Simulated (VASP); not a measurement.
**CrN: single point with PBEsol**

The system is CrN.

```
CELL_PARAMETERS angstrom
2.53820 0.00000 0.00000
-1.26910 2.19814 0.00000
0.00000 0.00000 2.51447
ATOMIC_POSITIONS crystal
Cr 0.66667 0.33333 0.50000
N 0.33333 0.66667 0.00000
```

The cell comes from a database or a generator and needn't be the stable form of this composition.

The cell isn't the ideal one: strain -0.050 along x and y, -0.025 along z, atoms carried along.

```json
{
  "Program": "VASP 6.6.1",
  "Task": "single point",
  "Functional": "PBEsol",
  "Potentials or basis": "VASP PAW PBE potentials, release 64 (Cr_pv, N)",
  "Cutoff": "520 eV",
  "k mesh": "21 × 21 × 18",
  "Occupations": "gaussian, width 0.15 eV",
  "Spin": "no spin polarisation",
  "Dipole correction": "no",
  "Further INCAR settings": "ALGO = Fast; EDIFF = 1e-07; NBANDS = 16"
}
```

```
Pressure               : 51.8 GPa
Band gap on the k mesh : none (metal or under the smearing width)
```

Stress tensor (GPa, compression positive):
```
54.66  0.00  0.00
 0.00 54.66  0.00
 0.00  0.00 46.15
```

Levels at points of the mesh, in eV from the Fermi level:
| k point | band 6 | band 7 | band 8 | band 9 | band 10 | band 11 |
| --- | --- | --- | --- | --- | --- | --- |
| (0.00, 0.00, 0.00) | -5.14 | -4.94 | -3.09 | 0.36 | 0.36 | 2.69 |
| (0.00, 0.00, 0.50) | -4.14 | -4.14 | -1.80 | -1.80 | 0.63 | 2.04 |

Wall time 65 s on 1 thread of Intel(R) Xeon(R) Platinum 8488C (Sapphire Rapids) (shared host), peak memory 0.22 GiB.

Caveat: so large a pressure means that the cell lies far from this level's equilibrium, or that cutoff or potentials fall short; the potentials were made for another functional, which shifts forces and pressure; the run has no spin polarisation. Spin polarisation is off, so any magnetic state and its effect on volume and gap are missing.
